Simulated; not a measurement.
All numbers below come from an electronic-structure code, DFT, PBE, PAW with the program's default frozen-core files, scalar-relativistic.

Each compound is held at the geometry listed; prototypes and MP cells needn't be known phases (conventional cell, sites, settings):

LuBi: Fm-3m, a = 6.24 Å, b = 6.24 Å, c = 6.24 Å, α = 90.00°, β = 90.00°, γ = 90.00°; Lu 4a (0.000 0.000 0.000), Bi 4b (0.500 0.000 0.000); rocksalt type, relaxed by us; 10×10×10 k mesh, smearing 0.08 eV, no spin
LuSe: Fm-3m, a = 5.58 Å, b = 5.58 Å, c = 5.58 Å, α = 90.00°, β = 90.00°, γ = 90.00°; Lu 4a (0.000 0.000 0.000), Se 4b (0.500 0.000 0.000); COD 1538176, reported; 9×9×9 k mesh, smearing 0.02 eV, no spin
LuTe: Fm-3m, a = 5.96 Å, b = 5.96 Å, c = 5.96 Å, α = 90.00°, β = 90.00°, γ = 90.00°; Lu 4a (0.000 0.000 0.000), Te 4b (0.500 0.000 0.000); COD 1538178, reported; 12×12×12 k mesh, smearing 0.03 eV, no spin
LuAs: Fm-3m, a = 5.70 Å, b = 5.70 Å, c = 5.70 Å, α = 90.00°, β = 90.00°, γ = 90.00°; Lu 4a (0.000 0.000 0.000), As 4b (0.500 0.000 0.000); rocksalt type, relaxed by us; 10×10×10 k mesh, smearing 0.05 eV, no spin
LuP: Fm-3m, a = 5.52 Å, b = 5.52 Å, c = 5.52 Å, α = 90.00°, β = 90.00°, γ = 90.00°; Lu 4a (0.000 0.000 0.000), P 4b (0.500 0.000 0.000); rocksalt type, relaxed by us; 12×12×12 k mesh, smearing 0.05 eV, no spin

Semilocal functionals give too small gaps and can close them; gaps under 0.4 eV may also close off the mesh.

Spin–orbit coupling is left out, though it moves levels of the heavy atoms by tenths of an eV or more.

The table gives the Bader charge on Lu.

| compound | charge | gap |
| --- | --- | --- |
| LuBi (Fm-3m) | +1.54 e | none |
| LuSe (Fm-3m) | +1.56 e | none |
| LuTe (Fm-3m) | +1.47 e | none |
| LuAs (Fm-3m) | +1.68 e | none |
| LuP (Fm-3m) | +1.72 e | none |

Time and hardware: 5 timed runs behind this (inputs of 2 atoms) needed 13 to 33 s of wall time each (median 17 s), on one thread of various AMD EPYC and Intel Xeon processors (where recorded). Launch command of the longest: `dft run input.yaml --threads 1 --pin off --max-ram 2048MiB --backend cpu --events-out ev --progress --plain --runs-dir out`. Some hosts were shared, and the program was a development build.
